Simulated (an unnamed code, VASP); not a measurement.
**ScCo: VASP beside the unnamed code**

Aim: how closely do two programs agree when they are given the same cell, functional and k mesh? The cell is taken from a series of runs on this material, whose earlier steps may have relaxed, scaled, displaced or heated it; both programs get it as it stands.

Main program and level: unnamed code; plane waves, with VASP 6.6.1 beside it; LDA.

## Step 1: Starting point

The structure is cubic, space group Pm-3m (No. 221). The conventional cell has a = 3.145 Å, b = 3.145 Å, c = 3.145 Å, α = 90.00°, β = 90.00°, γ = 90.00°. Sc has 8 Co at 2.72 Å nearest. Nearest to Co lie 8 Sc at 2.72 Å. Farther neighbours are not listed.

Coordinates:

```cif
data_structure
_symmetry_space_group_name_H-M 'Pm-3m'
_symmetry_Int_Tables_number 221
_cell_length_a 3.1450
_cell_length_b 3.1450
_cell_length_c 3.1450
_cell_angle_alpha 90.000
_cell_angle_beta 90.000
_cell_angle_gamma 90.000
_cell_volume 31.11
loop_
_atom_site_label
_atom_site_type_symbol
_atom_site_symmetry_multiplicity
_atom_site_Wyckoff_symbol
_atom_site_fract_x
_atom_site_fract_y
_atom_site_fract_z
_atom_site_occupancy
Sc1 Sc 1 b 0.50000 0.50000 0.50000 1
Co1 Co 1 a 0.00000 0.00000 0.00000 1
```

## Step 2: VASP: single point, LDA

With cell and atoms fixed, the geometry can't cause a difference; cores, projectors, grids and the points listed under the comparison can.

Lines of VASP's logs that name or quote its potential files are left out.

File INCAR:

```
SYSTEM = ScCo
PREC = Accurate ; ENCUT = 520
EDIFF = 1E-6 ; ISMEAR = -1
SIGMA = 0.1 ; LREAL = .FALSE.
LASPH = .TRUE. ; NELM = 150
ALGO = Normal ; ISIF = 2
LWAVE = .FALSE. ; LCHARG = .FALSE.
ISPIN = 2 ; MAGMOM = 0 1.5
LORBIT = 11 ; NUPDOWN = 1.5
LMAXMIX = 4 ; NBANDS = 21
```

File POSCAR:

```
ScCo
1.0
    3.1450000000      0.0000000000      0.0000000000
    0.0000000000      3.1450000000      0.0000000000
    0.0000000000      0.0000000000      3.1450000000
Sc Co
1 1
Direct
    0.5000000000      0.5000000000      0.5000000000
    0.0000000000      0.0000000000      0.0000000000
```

File KPOINTS:

```
regular mesh
0
G
  7 7 7
  0 0 0
```

Potentials, in the order of the species: Sc_sv and Co (LDA family, release 64).

Started as:

```sh
$ mpirun -np 1 vasp_std > vasp.out
```

Numbers of over 12 decimals in the logs are rounded to 6 here.

The program printed:

```text
[banner, memory and clock lines left out]
POSCAR found type information on POSCAR ScCo
 POSCAR found :  2 types and       2 ions
 LDA part: xc-table for (Slater(with rela. corr.)+CA(PZ))
 , standard interpolation
 POSCAR, INCAR and KPOINTS ok, starting setup
 FFT: planning ... GRIDC
 FFT: planning ... GRID_SOFT
 FFT: planning ... GRID
 WAVECAR not read
 entering main loop
N       E                     dE             d eps       ncg     rms          rms(c)
DAV:   1     0.177341450439E+03    0.17734E+03   -0.89511E+03  1720   0.111E+03
DAV:   2    -0.101141254697E+02   -0.18746E+03   -0.18002E+03  1680   0.323E+02
DAV:   3    -0.167502973954E+02   -0.66362E+01   -0.64955E+01  2207   0.824E+01
DAV:   4    -0.168583575138E+02   -0.10806E+00   -0.10795E+00  2253   0.875E+00
DAV:   5    -0.168631162953E+02   -0.47588E-02   -0.47585E-02  2335   0.169E+00    0.128E+01
DAV:   6    -0.186558676795E+02   -0.17928E+01   -0.18763E+01  1945   0.520E+01    0.175E+01
DAV:   7    -0.152776580122E+02    0.33782E+01   -0.96845E+00  2173   0.349E+01    0.386E+00
DAV:   8    -0.151660374885E+02    0.11162E+00   -0.25409E-01  2783   0.555E+00    0.142E+00
DAV:   9    -0.151531738418E+02    0.12864E-01   -0.19852E-02  2812   0.166E+00    0.685E-01
DAV:  10    -0.151492716622E+02    0.39022E-02   -0.32724E-03  2095   0.563E-01    0.131E-01
DAV:  11    -0.151493345550E+02   -0.62893E-04   -0.27675E-04  2291   0.191E-01    0.703E-02
DAV:  12    -0.151493457881E+02   -0.11233E-04   -0.33873E-05  2747   0.554E-02    0.370E-02
DAV:  13    -0.151493461801E+02   -0.39203E-06   -0.10113E-05  2485   0.419E-02    0.134E-02
DAV:  14    -0.151493461408E+02    0.39341E-07   -0.15479E-06   989   0.149E-02
   1 F= -.15149346E+02 E0= -.15097562E+02  d E =-.103569E+00  mag=     1.5000
```

Parts of OUTCAR (step 2):

```text
 ion  position               nearest neighbor table
   1  0.500  0.500  0.500-   2 2.72   2 2.72   2 2.72   2 2.72   2 2.72   2 2.72   2 2.72   2 2.72

   2  0.000  0.000  0.000-   1 2.72   1 2.72   1 2.72   1 2.72   1 2.72   1 2.72   1 2.72   1 2.72

The overall configuration has the point symmetry O_h .

----------------------------------------------------------------------------------------

  volume of cell :      31.1073

  direct lattice vectors                    reciprocal lattice vectors
     3.145000000  0.000000000  0.000000000     0.317965024  0.000000000  0.000000000
     0.000000000  3.145000000  0.000000000     0.000000000  0.317965024  0.000000000
     0.000000000  0.000000000  3.145000000     0.000000000  0.000000000  0.317965024

 Following reciprocal coordinates:
            Coordinates               Weight
  0.000000  0.000000  0.000000      1.000000
  0.142857  0.000000  0.000000      6.000000
  0.285714  0.000000  0.000000      6.000000
  0.428571  0.000000  0.000000      6.000000
  0.142857  0.142857  0.000000     12.000000
  0.285714  0.142857  0.000000     24.000000
  0.428571  0.142857  0.000000     24.000000
  0.285714  0.285714  0.000000     12.000000
  0.428571  0.285714  0.000000     24.000000
  0.428571  0.428571  0.000000     12.000000
  0.142857  0.142857  0.142857      8.000000
  0.285714  0.142857  0.142857     24.000000
  0.428571  0.142857  0.142857     24.000000
  0.285714  0.285714  0.142857     24.000000
  0.428571  0.285714  0.142857     48.000000
  0.428571  0.428571  0.142857     24.000000
[...]
18      15.4280      0.00000
     19      22.6522      0.00000
     20      22.6522      0.00000
     21      24.5938      0.00000

 k-point    12 :       0.2857    0.1429    0.1429
  band No.  band energies     occupation
      1     -41.8414      1.00000
      2     -20.9203      1.00000
      3     -20.7632      1.00000
      4     -20.7583      1.00000
      5       1.8640      1.00000
      6       4.5417      0.99999
      7       4.5893      0.99999
      8       5.4238      0.96591
      9       5.4240      0.96583
     10       5.6745      0.69773
     11       7.9706      0.00000
     12       8.0303      0.00000
     13       8.9395      0.00000
     14       9.0500      0.00000
     15      10.0820      0.00000
     16      12.9343      0.00000
     17      16.3937      0.00000
     18      16.4516      0.00000
     19      21.5366      0.00000
     20      22.4527      0.00000
     21      24.0485      0.00000

 k-point    13 :       0.4286    0.1429    0.1429
  band No.  band energies     occupation
      1     -41.8293      1.00000
      2     -21.0338      1.00000
      3     -20.7508      1.00000
      4     -20.7483      1.00000
      5       3.0685      1.00000
      6       4.2413      1.00000
      7       4.8981      0.99982
      8       5.2961      0.99025
      9       5.5343      0.90373
     10       5.6552      0.73685
     11       7.0692      0.00000
     12       7.8676      0.00000
     13       8.3276      0.00000
     14       9.4792      0.00000
     15      10.2235      0.00000
     16      11.8786      0.00000
     17      17.7964      0.00000
     18      17.8612      0.00000
     19      20.1124      0.00000
     20      20.4503      0.00000
     21      23.8601      0.00000

 k-point    14 :       0.2857    0.2857    0.1429
  band No.  band energies     occupation
      1     -41.8268      1.00000
      2     -20.9079      1.00000
      3     -20.8946      1.00000
      4     -20.7466      1.00000
      5       2.6173      1.00000
      6       4.4964      1.00000
      7       5.0476      0.99918
      8       5.2233      0.99527
      9       5.3203      0.98761
     10       5.3823      0.97721
     11       7.8979      0.00000
     12       8.1153      0.00000
     13       8.7191      0.00000
     14       9.4533      0.00000
     15       9.8801      0.00000
     16      13.1951      0.00000
     17      15.0202      0.00000
     18      17.1846      0.00000
     19      19.7229      0.00000
     20      22.2249      0.00000
     21      23.1447      0.00000

------------------------ aborting loop because EDIFF is reached ----------------------------------------

  FORCE on cell =-STRESS in cart. coord.  units (eV):
  Direction    XX          YY          ZZ          XY          YZ          ZX
  --------------------------------------------------------------------------------------
  augment   180.53486   180.53486   180.53486    -0.00000     0.00000     0.00000
  -------------------------------------------------------------------------------------
  Total       -1.2006392     -1.2006392     -1.2006392     -0.0000000     -0.0000000     -0.0000000
  in kB      -61.8388116    -61.8388116    -61.8388116     -0.0000000     -0.0000000     -0.0000000
  external PRESSURE =     -61.8388116 kB  Pullay stress =       0.0000000 kB

 VOLUME and BASIS-vectors are now :
 -----------------------------------------------------------------------------
  energy-cutoff  :      520.00
  volume of cell :       31.11
      direct lattice vectors                 reciprocal lattice vectors
     3.145000000  0.000000000  0.000000000     0.317965024  0.000000000  0.000000000
     0.000000000  3.145000000  0.000000000     0.000000000  0.317965024  0.000000000
     0.000000000  0.000000000  3.145000000     0.000000000  0.000000000  0.317965024

 POSITION                                       TOTAL-FORCE (eV/Angst)
 -----------------------------------------------------------------------------------
      1.57250      1.57250      1.57250         0.000000      0.000000      0.000000
      0.00000      0.00000      0.00000         0.000000      0.000000      0.000000
 -----------------------------------------------------------------------------------
    total drift:                                0.000000      0.000000     -0.000000

  FREE ENERGIE OF THE ION-ELECTRON SYSTEM (eV)
  ---------------------------------------------------
  free  energy   TOTEN  =       -15.1493461408 eV

  energy  without entropy=      -15.0457775997  energy(sigma->0) =      -15.09756187

 total charge
# of ion       s       p       d       tot
------------------------------------------
    1        2.285   6.179   1.141   9.604
    2        0.516   0.339   7.309   8.163
--------------------------------------------------
tot          2.801   6.518   8.449  17.767

 magnetization (x)
# of ion       s       p       d       tot
------------------------------------------
    1        0.004   0.026   0.033   0.063
    2        0.041   0.066   1.206   1.313
--------------------------------------------------
tot          0.045   0.092   1.239   1.376

[... 6 further parts left out ...]
```

The run ends at a pressure of -6.18 GPa.

## Step 3: unnamed code: single point, LDA

The unnamed code runs on its default PAW (the set named soft_2) files.

The same cell, functional (in two slightly different forms), mesh and smearing now go to the unnamed code.

File input.yaml:

```yaml
crystal:
  lattice:
    - [3.145, 0.0, 0.0]
    - [0.0, 3.145, 0.0]
    - [0.0, 0.0, 3.145]
  atoms:
    - { symbol: Sc, position: [0.5, 0.5, 0.5] }
    - { symbol: Co, position: [0.0, 0.0, 0.0], spin: 1.5 }
magnetization:
  spin_polarized: true
  initial_magnetization: 1.5
  spin_locking: { lock_magnetization: hard }
kpoints:
  mp_grid: { grid: [7, 7, 7] }
hamiltonian:
  xc: lda
scf:
  occupations: { method: fermi_dirac, width: 0.1 }
  max_iter: 120
  convergence: { dr2_threshold: 1.0e-08 }
basis:
  ecutwfc: 420.0
```

Started as:

```sh
$ dft run input.yaml --threads 1 --pin off --max-ram 2048MiB --backend cpu --events-out ev --progress --plain --runs-dir out
```

The program printed:

```text
Engine: dft, aarch64-unknown-linux-gnu
Pseudopotentials: kind: paw
Pseudopotential: Sc, paw, valence charge 11, recommended cutoff 420 eV (normal), Sc.paw
Pseudopotential: Co, paw, valence charge 17, recommended cutoff 420 eV (normal), Co.paw
Functional definition: SPW92
  exchange = slater_x
  correlation = pw_c
Crystal: 2 atoms, lattice volume = 31.107 Å³
Basis set: ecut = 420 eV, 619 PW (Γ)
Bands: 19, of which v1, the nominal top of the filled ones, is band 14 counted from 1 (13 counted from 0)
Symmetry: 48 space group operations
Space group: Pm-3m (ITA 221), of the structure as read, at distance tolerance 3.1e-5 Å
Magnetic group: BNS 221.92 (UNI 1594), of the structure as read, at distance tolerance 3.1e-5 Å
k-points: 20 of 343
Non-local potential: Sc, projectors of the file, l = 0: 3, l = 1: 2, l = 2: 3, l = 3: 1
Non-local potential: Co, projectors of the file, l = 0: 3, l = 1: 2, l = 2: 3, l = 3: 1
PAW form: soft (Blöchl's): semilocal exchange-correlation on the pseudo side does not see the compensation charge
PAW frozen core: Sc, regenerated for the run's functional, and the local potential with it (the file was generated under x = pbe(κ = 0.804, μ = 0.219515), c = pbe(β = 0.066725))
PAW frozen core: Co, regenerated for the run's functional, and the local potential with it (the file was generated under x = pbe(κ = 0.804, μ = 0.219515), c = pbe(β = 0.066725))
PAW one-centre angular grid: Sc, 590 points (default); XC on 64 Gauss nodes
PAW one-centre angular grid: Co, 590 points (default); XC on 64 Gauss nodes
Initial density: superposition of atomic densities (chi_scale 0.1, normalization cell)
Starting moments: Σ|m| = 1.5 μB on 1 of 2 sites
Initial wavefunctions: pseudopotential atomic-orbital guess
Functional: x = slater, c = lda
iter 1 solved again at ethr=2.73e-3 eV; its pass at ethr=3.10e-3 eV (dr2=7.63e-1 eV) is discarded
SCF iter   1: F=—  HF=-7151.600511 eV  |F-HF|=—  |Δ(HF+E_count)|=         —  Δρ=4.61e-2 (↑2.12e-2 ↓4.61e-2)  dr2=7.63e-1  dr2_m=7.11e-2  M=1.500 μB ∫|m|=1.683 μB  β_m=0.30  ethr=2.73e-3  ⟨swp⟩=1.0  Hψ=3989  notcnv=0
preconditioner: auto → none  [metal: Δε(μ)=0.013 eV  Ē_g=13.149 eV  σ=0.100 eV  W_gap=0.03  n_scr=6 (ndim 8)  ℏωp=28.2 eV  f_vac=0.000  D(μ)=3.14/eV (n_scr^D=32)  sad-step TF]
SCF iter   2: F=—  HF=-7151.328875 eV  |F-HF|=—  |Δ(HF+E_count)|=   2.72e-1  Δρ=1.71e-2 (↑1.71e-2 ↓1.55e-2)  dr2=3.40e-1  dr2_m=1.96e-2  M=1.500 μB ∫|m|=1.618 μB  β_m=0.33  ethr=2.73e-3  ⟨swp⟩=2.0  Hψ=1160  notcnv=0
SCF iter   3: F=—  HF=-7151.712003 eV  |F-HF|=—  |Δ(HF+E_count)|=   3.83e-1  Δρ=1.25e-2 (↑5.29e-3 ↓1.25e-2)  dr2=3.83e-2  dr2_m=8.04e-3  M=1.500 μB ∫|m|=1.619 μB  β_m=0.37  ethr=1.21e-3  ⟨swp⟩=2.7  Hψ=1491  notcnv=0
SCF iter   4: F=—  HF=-7151.898783 eV  |F-HF|=—  |Δ(HF+E_count)|=   1.87e-1  Δρ=1.13e-2 (↑3.63e-3 ↓1.13e-2)  dr2=5.78e-2  dr2_m=5.41e-3  M=1.500 μB ∫|m|=1.560 μB  β_m=0.57  ethr=1.37e-4  ⟨swp⟩=2.0  Hψ=1196  notcnv=0
SCF iter   5: F=—  HF=-7152.019803 eV  |F-HF|=—  |Δ(HF+E_count)|=   1.21e-1  Δρ=1.51e-2 (↑4.36e-3 ↓1.51e-2)  dr2=9.35e-2  dr2_m=8.69e-3  M=1.500 μB ∫|m|=1.531 μB  β_m=0.50  ethr=1.37e-4  ⟨swp⟩=2.0  Hψ=1195  notcnv=0
SCF iter   6: F=—  HF=-7152.057391 eV  |F-HF|=—  |Δ(HF+E_count)|=   3.76e-2  Δρ=2.17e-3 (↑2.17e-3 ↓1.86e-3)  dr2=6.72e-4  dr2_m=7.94e-4  M=1.500 μB ∫|m|=1.528 μB  β_m=0.77  ethr=1.37e-4  ⟨swp⟩=2.0  Hψ=1296  notcnv=0
SCF iter   7: F=—  HF=-7152.073875 eV  |F-HF|=—  |Δ(HF+E_count)|=   1.65e-2  Δρ=8.76e-4 (↑8.76e-4 ↓5.67e-4)  dr2=2.18e-5  dr2_m=1.38e-4  M=1.500 μB ∫|m|=1.518 μB  β_m=0.88  ethr=2.40e-6  ⟨swp⟩=2.4  Hψ=1605  notcnv=0
SCF iter   8: F=—  HF=-7152.074040 eV  |F-HF|=—  |Δ(HF+E_count)|=   1.65e-4  Δρ=2.67e-4 (↑7.15e-5 ↓2.67e-4)  dr2=3.15e-5  dr2_m=5.86e-6  M=1.500 μB ∫|m|=1.516 μB  β_m=0.88  ethr=7.80e-8  ⟨swp⟩=2.7  Hψ=1352  notcnv=0
SCF iter   9: F=—  HF=-7152.074055 eV  |F-HF|=—  |Δ(HF+E_count)|=   1.47e-5  Δρ=2.22e-5 (↑1.59e-5 ↓2.22e-5)  dr2=3.98e-7  dr2_m=6.07e-9  M=1.500 μB ∫|m|=1.516 μB  β_m=0.94  ethr=7.80e-8  ⟨swp⟩=2.0  Hψ=1029  notcnv=0
SCF iter  10: F=—  HF=-7152.074055 eV  |F-HF|=—  |Δ(HF+E_count)|=   2.56e-7  Δρ=2.72e-5 (↑8.53e-6 ↓2.72e-5)  dr2=3.53e-7  dr2_m=2.51e-8  M=1.500 μB ∫|m|=1.516 μB  β_m=0.94  ethr=1.42e-9  ⟨swp⟩=2.1  Hψ=984  notcnv=0
SCF iter  11: F=—  HF=-7152.074055 eV  |F-HF|=—  |Δ(HF+E_count)|=   4.75e-8  Δρ=1.51e-6 (↑1.37e-6 ↓1.51e-6)  dr2=1.45e-9  dr2_m=2.22e-11  M=1.500 μB ∫|m|=1.516 μB  β_m=0.76  ethr=1.26e-9  ⟨swp⟩=2.0  Hψ=988  notcnv=0
SCF iter  12: F=—  HF=-7152.074055 eV  |F-HF|=—  |Δ(HF+E_count)|=   1.01e-9  Δρ=2.15e-6 (↑8.67e-7 ↓2.15e-6)  dr2=2.26e-9  dr2_m=1.20e-10  M=1.500 μB ∫|m|=1.516 μB  β_m=0.76  ethr=5.18e-12  ⟨swp⟩=2.0  Hψ=1331  notcnv=0
SCF iter  13: F=-7152.074055 eV  HF=-7152.074055 eV  |F-HF|=2.73e-12  |Δ(HF+E_count)|=  4.93e-10  Δρ=9.69e-8 (↑3.65e-8 ↓9.69e-8)  dr2=3.16e-12  dr2_m=6.96e-13  M=1.500 μB ∫|m|=1.516 μB  ethr=5.18e-12  ⟨swp⟩=1.0  Hψ=1928  notcnv=0
SCF 1 converged in 13 iterations: F = -7152.074055 eV  dr2 = 3.16e-12
  greatest PAW one-centre occupation: 1.002 electrons in one spin orbital (limit 2), on the Co atom at site 1 (counted from 0), in its partial waves of l = 1
SCF converged after 13 iterations
Stability checked in part: among states of this total moment the steps that led to this state did not find it unstable. No probe was made; neither looks for a lower state of another moment (fixed_total_moment; see scf.lower_state_search)
Magnetization: 1.5000 μB (14.7500 up, 13.2500 down)
Absolute magnetization: 1.5196 μB (∫|ρ↑−ρ↓|, with the PAW one-centre terms)
Spin contamination: 0.0417 ħ² per cell (⟨S²⟩ above its minimum at these occupations)
Per-site moments (μB) at R_I (Å): [(0.032749, 1.123506), (1.354148, 1.123506)]
Free energy (F): -7152.074055 eV
Harris-Foulkes:  -7152.074055 eV  (|F-HF|=2.73e-12)
Internal energy: -7151.970429 eV  (E = F + TS)
E sigma→0 (E₀):  -7152.022242 eV
Entropy (-TS):   -0.103626 eV (-51.813 meV/atom)
Fermi energy:    13.596355 (↑ 14.159011, ↓ 13.033698) eV
--- Per-component energies (eV) ---
  E_band       = -436.321812
  E_kinetic    = 718.411500
  E_local      = -4128.411760  (includes V_loc(G=0)·N_el)
  E_nonlocal   = 547.667869
  E_hartree    = 1685.328062
  E_xc         = -261.135708
  E_vxc        = -333.689878  (∫ρ·V_xc dr)
  E_paw        = -2364.825151  (= ΣΔE_a)
  E_vpaw       = -610.955609  (= ΣTr[D̂ρ^β])
  E_aug_tail   = 0.000034  (compensation charges beyond the density's cutoff)
  E_ewald      = -3349.728448
  E_core_change = 0.723173  (= ΣΔE_core)
  E_smearing   = -0.103626  (= −TS)
  E_closure    = 0.000000  (closes the sum)
  Σ components = -7152.074055   (vs F -7152.074055, Δ=0.00e0)
```

Run time: 5 s. Hardware: 1 thread of Arm Neoverse N1, shared host; peak memory 0.29 GiB.

## Step 4: Comparison

Known differences besides the potentials themselves: the two LDA forms differ slightly; the data sets hold 28 valence electrons in the unnamed code (on its default PAW (the set named soft_2) files) and 20 in VASP; the cutoff is 420 eV in the unnamed code and 520 eV in VASP; VASP's log shows a relativistic correction to its local exchange, the unnamed code's none; site moments are counted in spheres of each program's own size. Total energies have different zeros and are not compared.

The two programs side by side:

| quantity | unnamed code | VASP | difference |
| --- | --- | --- | --- |
| total moment, fixed by the input (μB) | 1.50 | 1.50 | 0.00 |
| moment on Co2 (μB) | 1.35 | 1.31 | +0.04 |
| moment on Sc1 (μB) | 0.03 | 0.06 | -0.03 |

## Step 5: Summary of results

| Property | Result |
| --- | --- |
| difference in moment on Co2 (single point, LDA) | 0.041 μB |

**Reading.** The difference in moment on Co2 is 0.041 μB (single point, LDA). The data sets hold unlike numbers of valence electrons (28 in the unnamed code and 20 in VASP), so part of the differences may come from the potentials. How closely two codes agree says nothing of how well the functional describes the real material.

[Lines on the potential files, build, host, timing and source positions are cut from VASP's logs without a mark.]

[Logs are printed without paths, hosts, clocks, repeated set-up lines and the standing remarks that a program may print on its own settings, such as how far it seeks lower states.]

[Hosts, paths, dates, database ids (printed as entryN), source tags and the programs' standing remarks are cut or masked in the printed files.]

[VASP runs that did not converge can be left out without a line of their own.]
